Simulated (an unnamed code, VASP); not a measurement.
# Two plane-wave programs on SiGe

```xyz
4
Lattice="3.9045 0.0000 0.0000 -1.9522 3.3814 0.0000 0.0000 0.0000 6.4508" Properties=species:S:1:pos:R:3 pbc="T T T"
Si    1.9522    1.1271    5.6419
Si    0.0000    2.2542    2.4165
Ge    1.9522    1.1271    3.2279
Ge    0.0000    2.2542    0.0025
```

The cell comes from a database or a generator and needn't be the stable form of this composition.

Alike in both runs: task single point; functional PBEsol; k mesh 6 × 6 × 4; occupations gaussian, width 0.1 eV; no spin polarisation.

```csv
,VASP,unnamed code
version,VASP 6.6.1,unnamed code
potentials or method,"VASP PAW PBE potentials, release 64 (Si, Ge_d)","scalar-relativistic, plane waves, PAW"
plane-wave cutoff (eV),520,420
valence electrons in the cell,36,36
```

|  | VASP | unnamed code | unnamed code less VASP |
| --- | --- | --- | --- |
| gap on the k mesh at the Fermi level (eV) | 0.35 | 0.35 | -0.002 |
| least direct gap on the mesh (eV) | 0.40 | 0.39 | -0.005 |
| pressure (GPa) | -0.3 | -0.2 | +0.03 |
| largest component of the traceless stress (GPa) | 0.25 | 0.24 | -0.010 |

Caveats: the PAW data sets were made with another functional, which shifts forces and pressure a little (VASP). A k mesh can miss the band edges.

Cost of the runs:

- unnamed code: 1.9 s of wall time on 2 threads of an Intel Xeon at 2.7 GHz, started by `dft run input.yaml --threads 2 --pin off --max-ram 5120MiB --backend cpu --events-out ev --progress --plain --runs-dir out`.

Each time is that of a single run on a host shared with other jobs, which can slow it. A run may also have computed things that aren't shown. The unnamed code was a development build.
